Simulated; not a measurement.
**Turned bonded groups in CaC₂**

The calculation used an electronic-structure code, DFT PBE+D3(BJ), scalar-relativistic, plane waves, PAW.

Plane waves to 420 eV, a k mesh through Γ of 6×4×6 on the computed 6-atom cell and Gaussian smearing (0.02 eV); no spin polarisation for the host; each changed cell takes a mesh and smearing chosen by its own gap and starts from the host's moments or customary ones, or runs without spin. Cells and atoms are relaxed to the nearest stationary point that keeps the symmetry of their start (forces under 0.02 to 0.04 eV/Å, stress under 0.1 to 0.2 GPa); energies are at zero smearing, without zero-point or thermal terms.

First relaxed cell:

```xyz
6
Lattice="4.8544 0.0000 0.0000 0.0000 5.2961 0.0000 0.0000 0.0000 3.7412" Properties=species:S:1:pos:R:3 pbc="T T T"
Ca    0.0000    0.0000    0.0000
Ca    2.4272    2.6480    1.8706
C     4.2266    2.6480    0.0000
C     3.0549    0.0000    1.8706
C     1.7994    5.2961    1.8706
C     0.6277    2.6480    0.0000
```

After turning one bonded group (molecular ion or hydroxyl) at random and relaxing again (A):

```
CELL_PARAMETERS angstrom
4.85387 0.00068 -0.03546
0.00075 5.29332 -0.00009
-0.02734 -0.00006 3.73976
ATOMIC_POSITIONS crystal
Ca 0.00000 0.00000 0.00000
Ca 0.50000 0.50000 0.50000
C 0.12910 0.50016 0.99242
C 0.62911 0.00014 0.49248
C 0.37089 0.99986 0.50752
C 0.87090 0.49984 0.00758
```

After turning one or more bonded groups (molecular ions or hydroxyls) at random and relaxing again (B):

```
CELL_PARAMETERS angstrom
4.50863 -0.00146 -0.33150
-0.00154 5.39173 0.00172
-0.25424 0.00119 3.88195
ATOMIC_POSITIONS crystal
Ca 0.00000 0.00000 0.00000
Ca 0.50000 0.50000 0.50000
C 0.88523 0.50023 0.07480
C 0.38523 0.99998 0.57480
C 0.61477 0.00002 0.42520
C 0.11477 0.49977 0.92520
```

Question: Give the energy and gap of these cells against the first.

Answer:
```tsv
cell	ΔE (meV/atom)	space group	gap on mesh (eV)
first	0.0	Immm	2.30
A	0.0	Immm	2.30
B	-1.3	C2/m	1.55
```

Cost: 3 runs of about 1.3 core-minutes in all, on Arm Neoverse V1 (shared hosts).